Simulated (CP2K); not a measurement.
# NbIn2Se2 in CP2K: work function with PBE

Aim: the work function of NbIn2Se2 with PBE.

Everything below comes from runs of CP2K 2026.2. Logs are shortened: lines on timing, memory, paths and dates and some standing lists are left out, and cuts for length are marked.

### Step 1. The cell of the first run

The cell holds a slab with vacuum, 5 atoms: a = 3.460 Å, b = 3.460 Å, c = 24.308 Å, α = 90.00°, β = 90.00°, γ = 120.00°.

### Step 2. Work function, PBE (the (0 0 1) slab of NbInSe2, cut from the database cell, not relaxed)

Input file nbin2se2_workfunction.inp:

```
&GLOBAL
  PROJECT nbin2se2_workfunction
  RUN_TYPE ENERGY_FORCE
  PRINT_LEVEL LOW
&END GLOBAL
&FORCE_EVAL
  METHOD QS
  &DFT
    BASIS_SET_FILE_NAME BASIS_MOLOPT_UZH
    POTENTIAL_FILE_NAME POTENTIAL_UZH
    &MGRID
      CUTOFF 450
      REL_CUTOFF 60
      NGRIDS 5
    &END MGRID
    &QS
      METHOD GPW
      EPS_DEFAULT 1.0E-10
    &END QS
    &KPOINTS
      SCHEME MONKHORST-PACK 9 9 1
      GAMMA_CENTERED T
      SYMMETRY T
      SYMMETRY_BACKEND SPGLIB
    &END KPOINTS
    &SCF
      SCF_GUESS ATOMIC
      EPS_SCF 1.0E-6
      MAX_SCF 100
      ADDED_MOS 19
      CHOLESKY OFF
      EPS_EIGVAL 1.0E-7
      &DIAGONALIZATION ON
        ALGORITHM STANDARD
      &END DIAGONALIZATION
      &MIXING ON
        METHOD BROYDEN_MIXING
        ALPHA 0.2
        BETA 1.5
        NBUFFER 8
      &END MIXING
      &SMEAR ON
        METHOD FERMI_DIRAC
        ELECTRONIC_TEMPERATURE 580.23
      &END SMEAR
    &END SCF
    &XC
      &XC_FUNCTIONAL
        &GGA_X_PBE
        &END GGA_X_PBE
        &GGA_C_PBE
        &END GGA_C_PBE
      &END XC_FUNCTIONAL
    &END XC
    &PRINT
      &KPOINTS ON
      &END KPOINTS
      &MULLIKEN ON
      &END MULLIKEN
      &MO ON
        ENERGIES T
        OCCUPATION_NUMBERS T
        &EACH
          QS_SCF 0
        &END EACH
        ADD_LAST NUMERIC
      &END MO
      &LOWDIN ON
      &END LOWDIN
      &HIRSHFELD ON
        SHAPE_FUNCTION DENSITY
      &END HIRSHFELD
      &E_DENSITY_CUBE ON
        STRIDE 1
      &END E_DENSITY_CUBE
      &V_HARTREE_CUBE ON
        STRIDE 1
      &END V_HARTREE_CUBE
      &ELF_CUBE ON
        STRIDE 1
      &END ELF_CUBE
    &END PRINT
  &END DFT
  &SUBSYS
    &CELL
      ABC 3.4598176365 3.4598176365 24.3075699500
      ALPHA_BETA_GAMMA 90.0000000000 90.0000000000 119.9999999990
      PERIODIC XYZ
    &END CELL
    &COORD
      In  1.7299088183 0.9987633419 7.5000000000
      Se  1.7299088183 0.9987633419 10.4874646882
      Nb  0.0000000000 0.0000000000 12.1537849750
      Se  1.7299088183 0.9987633419 13.8201052618
      In  1.7299088183 0.9987633419 16.8075699500
    &END COORD
    &KIND In
      BASIS_SET TZVP-MOLOPT-PBE-GTH-q13
      POTENTIAL GTH-PBE-q13
    &END KIND
    &KIND Se
      BASIS_SET TZVP-MOLOPT-PBE-GTH-q6
      POTENTIAL GTH-PBE-q6
    &END KIND
    &KIND Nb
      BASIS_SET TZVP-MOLOPT-PBE-GTH-q13
      POTENTIAL GTH-PBE-q13
    &END KIND
    &PRINT
      &ATOMIC_COORDINATES ON
      &END ATOMIC_COORDINATES
      &CELL ON
      &END CELL
      &SYMMETRY ON
      &END SYMMETRY
    &END PRINT
  &END SUBSYS
  &PRINT
    &FORCES ON
    &END FORCES
  &END PRINT
&END FORCE_EVAL
```

Potentials or basis: POTENTIAL_UZH In GTH-PBE-q13, Se GTH-PBE-q6, Nb GTH-PBE-q13; TZVP-MOLOPT-PBE-GTH basis.

On the command line:

```bash
> OMP_NUM_THREADS=1 mpirun -n 2 cp2k.psmp -i nbin2se2_workfunction.inp -o nbin2se2_workfunction.out
```

nbin2se2_workfunction.out:

```text

 CP2K| version string:                                       CP2K version 2026.2
 CP2K| Input file name                                 nbin2se2_workfunction.inp

 GLOBAL| Force Environment number                                              1
 GLOBAL| Basis set file name                                    BASIS_MOLOPT_UZH
 GLOBAL| Potential file name                                       POTENTIAL_UZH
 GLOBAL| MM Potential file name                                     MM_POTENTIAL
 GLOBAL| Coordinate file name                                      __STD_INPUT__
 GLOBAL| Method name                                                        CP2K
 GLOBAL| Project name                                      nbin2se2_workfunction
 GLOBAL| Run type                                                   ENERGY_FORCE
 GLOBAL| FFT library                                                       FFTW3
 GLOBAL| Diagonalization library                                       ScaLAPACK
 GLOBAL| Cholesky decomposition library                                ScaLAPACK
 GLOBAL| DGEMM library                                                      BLAS
 GLOBAL| Direct generalized diagonalization requested                          F
 GLOBAL| Matrix multiplication library                                 ScaLAPACK
 GLOBAL| Global print level                                                  LOW
 GLOBAL| Total number of message passing processes                             2
 GLOBAL| Number of threads for this process                                    1
 GLOBAL| CPU model name                                                  UNKNOWN

 CELL| Volume [angstrom^3]:                                           251.987265
 CELL| Vector a [angstrom]:       3.460     0.000     0.000   |a| =     3.459818
 CELL| Vector b [angstrom]:      -1.730     2.996     0.000   |b| =     3.459818
 CELL| Vector c [angstrom]:       0.000     0.000    24.308   |c| =    24.307570
 CELL| Angle (b,c), alpha [degree]:                                    90.000000
 CELL| Angle (a,c), beta  [degree]:                                    90.000000
 CELL| Angle (a,b), gamma [degree]:                                   120.000000
 CELL| Numerically orthorhombic:                                              NO
 CELL| Periodicity                                                           XYZ

 CELL_REF| Volume [angstrom^3]:                                       251.987265
 CELL_REF| Vector a [angstrom     3.460     0.000     0.000   |a| =     3.459818
 CELL_REF| Vector b [angstrom    -1.730     2.996     0.000   |b| =     3.459818
 CELL_REF| Vector c [angstrom     0.000     0.000    24.308   |c| =    24.307570
 CELL_REF| Angle (b,c), alpha [degree]:                                90.000000
 CELL_REF| Angle (a,c), beta  [degree]:                                90.000000
 CELL_REF| Angle (a,b), gamma [degree]:                               120.000000
 CELL_REF| Numerically orthorhombic:                                          NO
 CELL_REF| Periodicity                                                       XYZ
[... 9 lines left out ...]
 TOTAL NUMBERS AND MAXIMUM NUMBERS

  Total number of            - Atomic kinds:                                   3
                             - Atoms:                                          5
                             - Shell sets:                                     5
                             - Shells:                                        45
                             - Primitive Cartesian functions:                 26
                             - Cartesian basis functions:                    157
                             - Spherical basis functions:                    137

  Maximum angular momentum of- Orbital basis functions:                        3
                             - Local part of the GTH pseudopotential:          2
                             - Non-local part of the GTH pseudopotential:      4

 MODULE QUICKSTEP: ATOMIC COORDINATES IN ANGSTROM

   Atom Kind Element         X             Y             Z       Z(eff)     Mass
      1    1 In   49      1.729909      0.998763      7.500000  13.0000 114.8180
      2    2 Se   34      1.729909      0.998763     10.487465   6.0000  78.9600
      3    3 Nb   41      0.000000      0.000000     12.153785  13.0000  92.9064
      4    2 Se   34      1.729909      0.998763     13.820105   6.0000  78.9600
      5    1 In   49      1.729909      0.998763     16.807570  13.0000 114.8180

 Crystal Symmetry Information
       International Symbol:                                               P-6m2
       Point Group Symbol:                                                  -6m2
       Schoenflies Symbol:                                                 D3h^1
       Number of Symmetry Operations:                                         12

 SCF PARAMETERS         Density guess:                                    ATOMIC
[... 47 lines left out ...]
 BRILLOUIN|    12           0.01235        0.00000        0.00000        0.00000
 *******************************************************************************

 Extrapolation method: initial_guess

 Number of electrons:                                                         51
 Number of occupied orbitals:                                                 26
 Number of molecular orbitals:                                                45

 Number of orbital functions:                                                137
 Number of independent orbital functions:                                    137

 SCF WAVEFUNCTION OPTIMIZATION

  Step     Update method      Time    Convergence         Total energy    Change
  ------------------------------------------------------------------------------
     1 NoMix/Diag. 0.20E+00    1.1     0.70519537      -188.5310291482 -1.89E+02
     2 Broy./Diag. 0.20E+00    1.3     0.05500723      -189.0815292315 -5.51E-01
     3 Broy./Diag. 0.20E+00    1.3     0.21855698      -188.7132730030  3.68E-01
     4 Broy./Diag. 0.20E+00    1.3     0.05936582      -188.1871220744  5.26E-01
     5 Broy./Diag. 0.20E+00    1.3     0.04132311      -188.4010784997 -2.14E-01
     6 Broy./Diag. 0.20E+00    1.4     0.02538523      -188.3561776696  4.49E-02
     7 Broy./Diag. 0.20E+00    1.3     0.01560439      -188.2576039709  9.86E-02
     8 Broy./Diag. 0.20E+00    1.3     0.00276845      -188.2346313066  2.30E-02
     9 Broy./Diag. 0.20E+00    1.3     0.00150893      -188.2088474258  2.58E-02
    10 Broy./Diag. 0.20E+00    1.3     0.00068757      -188.2065379927  2.31E-03
    11 Broy./Diag. 0.20E+00    1.3     0.00115818      -188.2048932069  1.64E-03
[... 13 lines left out ...]
    25 Broy./Diag. 0.20E+00    1.4     0.00000606      -188.2147624448 -1.17E-05
    26 Broy./Diag. 0.20E+00    1.4     0.00000503      -188.2147400142  2.24E-05
    27 Broy./Diag. 0.20E+00    1.4     0.00000390      -188.2147196850  2.03E-05
    28 Broy./Diag. 0.20E+00    1.4     0.00000539      -188.2147273286 -7.64E-06
    29 Broy./Diag. 0.20E+00    1.4     0.00000121      -188.2147307402 -3.41E-06
    30 Broy./Diag. 0.20E+00    1.4     0.00000171      -188.2147372351 -6.49E-06
    31 Broy./Diag. 0.20E+00    1.4     0.00000171      -188.2147378218 -5.87E-07
    32 Broy./Diag. 0.20E+00    1.4     0.00000152      -188.2147358829  1.94E-06
    33 Broy./Diag. 0.20E+00    1.4     0.00000237      -188.2147338219  2.06E-06
    34 Broy./Diag. 0.20E+00    1.4     0.00000081      -188.2147342704 -4.48E-07

  *** SCF run converged in    34 steps ***

  Electronic density on regular grids:        -50.9999999964        0.0000000036
  Core density on regular grids:               50.9999999943       -0.0000000057
  Total charge density on r-space grids:       -0.0000000021
  Total charge density g-space grids:          -0.0000000021

  Overlap energy of the core charge distribution:               0.00000000008900
  Self energy of the core charge distribution:               -322.91942537644957
  Core Hamiltonian energy:                                     88.56909968833583
  Hartree energy:                                              71.94902184532759
  Exchange-correlation energy:                                -25.81293822765278
  Electronic entropic energy:                                  -0.00049220022068
  Fermi energy:                                                 0.05788928977889

  Total energy:                                              -188.21473427038109
  Total energy (extrapolated to T->0):                       -188.21448817027076

 MO| EIGENVALUES AND OCCUPATION NUMBERS FOR K POINT 1
 MO|
 MO|  Index      Eigenvalue [a.u.]        Eigenvalue [eV]             Occupation
 MO|      1              -1.965719             -53.489921               2.000000
 MO|      2              -1.095411             -29.807641               2.000000
 MO|      3              -1.088665             -29.624073               2.000000
 MO|      4              -1.087743             -29.599004               2.000000
 MO|      5              -0.483496             -13.156585               2.000000
 MO|      6              -0.483492             -13.156481               2.000000
[... 292 lines left out ...]
 MO|     44               0.472587              12.859755               0.000000
 MO|     45               0.482840              13.138750               0.000000
 MO| Sum:                                                              51.593628
 MO| E(Fermi):            0.057889 a.u.          1.575248 eV

 The electron density is written in Cube    file format to the file:

 nbin2se2_workfunction-ELECTRON_DENSITY-1_0.cube

 !-----------------------------------------------------------------------------!
                     Mulliken Population Analysis

 #  Atom  Element  Kind  Atomic population                           Net charge
       1     In       1         12.980808                              0.019192
       2     Se       2          5.972953                              0.027047
       3     Nb       3         13.092478                             -0.092478
       4     Se       2          5.972952                              0.027048
       5     In       1         12.980809                              0.019191
 # Total charge                             51.000000                 -0.000000

 !-----------------------------------------------------------------------------!

 !-----------------------------------------------------------------------------!
                           Hirshfeld Charges

  #Atom  Element  Kind  Ref Charge     Population                    Net charge
      1       In     1      13.000         12.946                         0.054
      2       Se     2       6.000          6.159                        -0.159
      3       Nb     3      13.000         12.790                         0.210
      4       Se     2       6.000          6.159                        -0.159
      5       In     1      13.000         12.946                         0.054

  Total Charge                                                            0.000
 !-----------------------------------------------------------------------------!

 LOWDIN POPULATION ANALYSIS

 #  Atom  Element  Kind  Atomic population                           Net charge
       1     In       1         13.315307                             -0.315307
       2     Se       2          4.899612                              1.100388
       3     Nb       3         14.570163                             -1.570163
       4     Se       2          4.899611                              1.100389
       5     In       1         13.315307                             -0.315307
 # Total charge                             51.000000                  0.000000

               ----- ELF is computed on the real space grid -----

 ELF is written in Cube    file format to the file:

 nbin2se2_workfunction-ELF_S1-1_0.cube

 ENERGY| Total FORCE_EVAL ( QS ) energy [hartree]           -188.214733729079654

 FORCES| Atomic forces [hartree/bohr]
 FORCES|   Atom     x               y               z               |f|
 FORCES|      1 -9.05860971E-08  5.39881177E-08  3.71824307E-03   3.71824308E-03
 FORCES|      2 -2.69938781E-08  1.17042508E-08 -7.03532644E-03   7.03532644E-03
 FORCES|      3 -9.55401295E-11  8.04653839E-10  6.07809180E-09   6.13186723E-09
 FORCES|      4 -2.77878589E-08  1.79904466E-08  7.03532080E-03   7.03532080E-03
 FORCES|      5 -9.04734148E-08  5.19185832E-08 -3.71824331E-03   3.71824331E-03
 FORCES| Sum    -2.35936789E-07  1.36406052E-07  1.93791450E-10
 FORCES| Total atomic force                                       2.72530397E-07
```

Wall time 55 s (2 MPI ranks of Arm Neoverse V2, shared host).

What came out:

```yaml
Free_energy: -5121.5834 eV
Largest_force: 0.362 eV/Å
Band_gap_on_the_k_mesh: none (metal or under the smearing width)
Mulliken_charges: In +0.02; Se +0.03; Nb -0.09 e
Hirshfeld_charges: In +0.05; Se -0.16; Nb +0.21 e
Work_function: 3.51 eV
Work_function_of_the_upper_face: 3.51 eV
Work_function_of_the_lower_face: 3.51 eV
```

Forces on the atoms (eV/Å):
```
In   0.000  0.000  0.191
Se   0.000  0.000 -0.362
Nb   0.000  0.000  0.000
Se   0.000  0.000  0.362
In   0.000  0.000 -0.191
```

Caveat: Mulliken charges move with the basis; the basis of atomic orbitals isn't converged, which shifts pressures, moduli and gaps.
